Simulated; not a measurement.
Crystal: TiP.

```xyz
4
Lattice="4.2339 0.0000 0.0000 -2.1170 3.6667 0.0000 0.0000 0.0000 4.8709" Properties=species:S:1:pos:R:3 pbc="T T T"
Ti    0.0000    2.4444    1.2177
Ti    2.1170    1.2222    3.6532
P     2.1170    1.2222    1.2177
P     0.0000    2.4444    3.6532
```

The cell comes from a database or a generator and needn't be the stable form of this composition.

* Program: an electronic-structure code
* Task: relaxation of cell and atoms
* Functional: r2SCAN
* Potentials or basis: built-in PAW
* Cutoff: 500 eV (not typed: the program's choice for these potentials)
* k mesh: 7 × 7 × 6
* Occupations: fermi-dirac, width 0.05 eV
* Spin: no spin polarisation
* Hubbard terms: Ti d U = 8 eV

At the start: volume 18.90 Å³/atom.

Where does the relaxation end?

It ends after 7 steps and the volume is 25.20 Å³/atom (+33.3 %); space group P6_3/mmc (No. 194, to 0.05 Å).

The path:
```
step  energy change (eV)  largest force (eV/Å)  volume (Å³)
   1              0.0000                0.0000        75.62
   2             -0.9380                0.0000        85.51
   3             -1.3976                0.0000        92.85
   4             -1.5278                0.0000        99.42
   5             -1.5341                0.0000       101.00
   6             -1.5343                0.0000       100.80
   7             -1.5431                0.0000       100.80
```

Final structure:
```
Ti P
1.0
     4.56732    0.00000    0.00000
    -2.28366    3.95541    0.00000
     0.00000    0.00000    5.57964
Ti P
2 2
Direct
  0.33333 0.66667 0.25000
  0.66667 0.33333 0.75000
  0.66667 0.33333 0.25000
  0.33333 0.66667 0.75000
```

Caveat: the electronic state changed during the relaxation; the volume moved by over 15 %; the plane-wave basis is chosen anew once the cell has moved, so the energies of steps on either side of that aren't comparable; U without spin polarisation on a metal has little footing; the PAW data sets come from PBE, with cores solved anew for the run's functional, which leaves a small shift of forces and pressure; the U is typed as a test and isn't derived for this compound.

The r2SCAN+U cell relaxation behind this (4 atoms in its input) took 43 s on 2 threads of Arm Neoverse V2, with a peak memory of 0.73 GiB. The command was `dft run input.yaml --threads 2 --pin off --max-ram 5632MiB --backend cpu --events-out ev --progress --plain --runs-dir out`. The host was shared with other jobs. The program was a development build.
